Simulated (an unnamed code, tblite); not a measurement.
Ca4Bi2O: GFN1-xTB, run from Python

These are simulated results from tblite 0.8.0, not measurements. The cell began as a database structure and was relaxed with r2SCAN in plane waves (unnamed code). It may be hypothetical. All runs are without spin polarisation.

Space group I4/mmm (No. 139), tetragonal; conventional cell a = 4.735 Å, c = 16.517 Å, 26.45 Å³ an atom. Ca has 1 O at 2.69 Å and 5 Bi at 3.24–3.37 Å; Ca has 2 O at 2.37 Å and 4 Bi at 3.31 Å; Bi has 9 Ca at 3.24–3.37 Å; O has 6 Ca at 2.37–2.69 Å.

tblite solves periodic systems at the zone centre alone, so the script builds a cluster of 2×2×1 conventional cells (56 atoms), which folds in a coarse mesh of k points.

run.py reads:

```python
import json
from ase import Atoms
from ase.build import make_supercell
from ase.units import Bohr, GPa, Hartree
from tblite.interface import Calculator

atoms = Atoms(['Ca', 'Ca', 'Ca', 'Ca', 'Bi', 'Bi', 'O'],
              cell=[[-2.36735488, 2.36735488, 8.2586933], [2.36735488, -2.36735488, 8.2586933], [2.36735488, 2.36735488, -8.2586933]],
              scaled_positions=[[0.336843363, 0.336843363, 0.0], [0.5, 0.0, 0.5], [0.663156637, 0.663156637, 0.0], [0.0, 0.5, 0.5], [0.14044598, 0.14044598, 0.0], [0.85955402, 0.85955402, 0.0], [0.5, 0.5, 0.0]],
              pbc=True)
cluster = make_supercell(atoms, [[0, 2, 2], [2, 0, 2], [1, 1, 0]])
calc = Calculator('GFN1-xTB', cluster.numbers, cluster.positions / Bohr, lattice=cluster.cell[:] / Bohr, periodic=cluster.pbc)
calc.set('temperature', 0.02 / Hartree)
calc.set('max-iter', 150)
res = calc.singlepoint()
levels = res.get('orbital-energies') * Hartree
nv = round(res.get('orbital-occupations').sum() / 2)
cells = len(cluster) // len(atoms)
out = {'energy_per_cell': res.get('energy') * Hartree / cells, 'homo': levels[nv - 1], 'lumo': levels[nv],
       'stress': (-res.get('virial') * Hartree / cluster.get_volume() / GPa).tolist(), 'charges': res.get('charges')[:len(atoms)].tolist(), 'electrons': 2 * nv / cells}
json.dump(out, open('results.json', 'w'))
for key, value in out.items():
    print(key, value)
```

Command: `python run.py`.

What it printed:

```
------------------------------------------------------------
  cycle        total energy    energy error   density error
------------------------------------------------------------
      1     -81.85257492186  -8.1571115E+01   8.1908632E-01
      2     -37.75448406987   4.4098091E+01   1.4441737E+00
      3     -92.85106333128  -5.5096579E+01   4.0986487E-01
      4     -77.81515367707   1.5035910E+01   6.5926351E-01
      5     -92.61675680587  -1.4801603E+01   1.7966498E-01
      6     -93.28550410974  -6.6874730E-01   7.1881779E-02
      7     -92.98149455225   3.0400956E-01   8.9793133E-02
      8     -93.27790517304  -2.9641062E-01   5.7965630E-02
      9     -93.21798458694   5.9920586E-02   6.6710906E-02
     10     -93.29188388635  -7.3899299E-02   4.7346335E-02
     11     -93.29408889240  -2.2050061E-03   4.3012065E-02
     12     -93.38304793231  -8.8959040E-02   1.1816993E-02
     13     -93.37205695283   1.0990979E-02   1.8443812E-02
     14     -93.38480141050  -1.2744458E-02   9.1419299E-03
     15     -93.38607473946  -1.2733290E-03   6.2616309E-03
     16     -93.38709880349  -1.0240640E-03   2.6004648E-03
     17     -93.38726005581  -1.6125233E-04   5.7703973E-04
     18     -93.38727385449  -1.3798671E-05   5.7107620E-04
     19     -93.38726539933   8.4551530E-06   8.0740658E-04
     20     -93.38725784739   7.5519474E-06   8.9456184E-04
     21     -93.38727077830  -1.2930916E-05   5.0295160E-04
     22     -93.38727765269  -6.8743856E-06   7.4750935E-05
     23     -93.38727769349  -4.0799847E-08   3.6123836E-05
     24     -93.38727770536  -1.1869574E-08   2.8868507E-05
     25     -93.38727772159  -1.6229890E-08   1.9032958E-05
------------------------------------------------------------

energy_per_cell -317.64965798086087
homo -10.771732549268282
lumo -10.771732549268176
stress [[1.4973550097174906, -5.400760969288953e-06, 1.2265860454288612e-06], [-5.400760969262578e-06, 1.4973550097186172, 1.2265860803433365e-06], [1.2265860454527134e-06, 1.2265860803542831e-06, -3.829002209755726]]
charges [-0.20852888304993422, 0.23875905589131907, -0.20863284663111115, 0.23875905589132063, 0.25394228096258376, 0.2538231396716091, -0.5682929318926531]
electrons 24.0
```

The cycle table is in hartree for the whole cluster, and the lines after it are in eV (the energy for one cell). The printed stress is in GPa and positive in compression, and the pressure is its mean diagonal.

GFN1-xTB gives no gap at the points read. On the same cell, plane-wave PBE (unnamed code, 8×8×8 k points and the special points) gives a gap of 0.81 eV and r2SCAN a gap of 1.19 eV; on shared hosts these took about 27 and 61 core-seconds on the 7-atom cell. Spin-orbit coupling, left out in all these runs, can cut or reorder the gap by tenths of an eV, up to about 1 eV with Pb or Bi. This method closes a gap that PBE finds, a failure in kind.

The same script was run on cells scaled at fixed shape and fractional coordinates:

| volume (Å³/atom) | energy (meV/atom) | pressure (GPa, positive in compression) | gap (eV) |
| --- | --- | --- | --- |
| 23.27 | 53.0 | 6.44 | 0.00 |
| 24.86 | 10.1 | 2.47 | 0.00 |
| 26.45 | 0.0 | -0.28 | 0.00 |
| 28.04 | 13.1 | -2.24 | 0.00 |
| 29.62 | 42.6 | -3.63 | 0.00 |

A Birch-Murnaghan fit puts the minimum at 26.26 Å³/atom, 0.7 % below the given cell, with a bulk modulus of 40 GPa at fixed shape.

xTB was fitted mostly to molecules, and a small cluster samples few k points, so gaps, pressures and kinks along a curve can be far from a solid's.

Spin-orbit coupling is left out; in compounds of Pb, Bi, Tl or Hg it can lower a gap by up to about 1 eV, split its edges or invert the bands.
